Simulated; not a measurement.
A plane-wave DFT run (scalar-relativistic PAW potentials unless the input names others): input and command.

```yaml
crystal:
  lattice:
    - [3.0838953712, 0.0, 0.0]
    - [-1.5419476856, 2.670731734, 0.0]
    - [0.0, 0.0, 3.34046644]
  atoms:
    - { symbol: Mo, position: [0.0, 0.0, 0.0] }
    - { symbol: P, position: [0.3333333333, 0.6666666667, 0.5] }
basis:
  ecutwfc: 420
kpoints:
  mp_grid: { grid: [15, 15, 14] }
hamiltonian:
  xc: b3-lyp
scf:
  occupations: { method: gaussian, width: 0.1 }
  max_iter: 100
output:
  forces: true
  eigenvalues: true
  stress: true
```

```bash
dft run input.yaml --threads 1 --pin off --max-ram 1331MiB --backend cpu --events-out ev --progress --plain --runs-dir out
```

**Question.** What is wrong with this input?

**Answer.** The program refuses it, because of an unknown functional (hamiltonian.xc: "pbe" → "b3-lyp"; the functional meant is spelt b3lyp). With the sound run's settings it is accepted.

Abridged log:
```
Error: YAML parse error: error: line 14 column 7: hamiltonian.xc: unknown variant `b3-lyp`, expected one of `lda`, `lda-pw`, `pw92`, `pbe`, `pbesol`, `rpbe`, `revpbe`, `blyp`, `pbe0`, `revpbe0`, `b3lyp`, `b3lyp5`, `hse06`, `wpbeh`, `hiss`, `lc_wpbe`, `cam_b3lyp`, `hf`, `r2scan`, `r2scanh`, `r2scan0`, `r2scan50`
  --> <input>:14:7
   |
12 |   mp_grid: { grid: [15, 15, 14] }
13 | hamiltonian:
14 |   xc: b3-lyp
   |       ^ hamiltonian.xc: unknown variant `b3-lyp`, expected one of `lda`, `lda-pw`, `pw92`, `pbe`, `pbesol`, `rpbe`, `revpbe`, `blyp`, `pbe0`, `revpbe0`, `b3lyp`, `b3lyp5`, `hse06`, `wpbeh`, `hiss`, `lc_wpbe`, `cam_b3lyp`, `hf`, `r2scan`, `r2scanh`, `r2scan0`, `r2scan50`
15 | scf:
16 |   occupations: { method: gaussian, width: 0.1 }
   |
```